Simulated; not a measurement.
ZrC:

```
Zr C
1.0
     0.00000    2.36500    2.36500
     2.36500    0.00000    2.36500
     2.36500    2.36500    0.00000
Zr C
1 1
Direct
  0.50000 0.50000 0.50000
  0.00000 0.00000 0.00000
```

Program: an electronic-structure code. Alike in all runs: task single point; no spin polarisation; cell as given.

Question: Order these runs on this cell by their pressure, lowest first.
A. level RPBE+D3(BJ)+ATM; potentials or basis built-in PAW; k mesh 10 × 10 × 10; cutoff (eV) 420; smearing tetrahedron-uncorrected; other keys hamiltonian.xc = rpbe; scf.eigensolver.kind = davidson; …
B. level LDA+U; potentials or basis built-in PAW; U Zr d U = 5 eV; k mesh 12 × 12 × 12; cutoff (eV) 420; smearing methfessel-paxton 0.025 eV; hubbard projectors atomic; double counting fll; other keys kpoints.mp_grid.grid = 12 × 12 × 12; scf.n_extra_bands = 32; …
C. level r2SCAN+rVV10; potentials or basis built-in PAW earlier set; k mesh 10 × 10 × 10; cutoff (eV) 820; smearing tetrahedron-uncorrected; other keys hamiltonian.xc = r2scan; scf.occupations.width = left out; …

Answer: A (-32.3 GPa), B (-12.2 GPa), C (-3.8 GPa).

Caveats: pairwise dispersion overbinds metals, which lowers pressure and volume (some runs); the PAW data sets were made with another functional, which shifts forces and pressure a little (some runs); the pressure on the cell as given is tens of GPa (some runs); U without spin polarisation on a metal has little footing (some runs); the U is typed as a test and isn't derived for this compound (some runs).

Cost: 3 timed runs behind this (inputs of 2 atoms) needed 1.4 to 3.8 s of wall time each, on 2 threads of Arm Neoverse V2. Of these: LDA+U single point, 2.4 s. The hosts were shared with other jobs. The program was a development build.
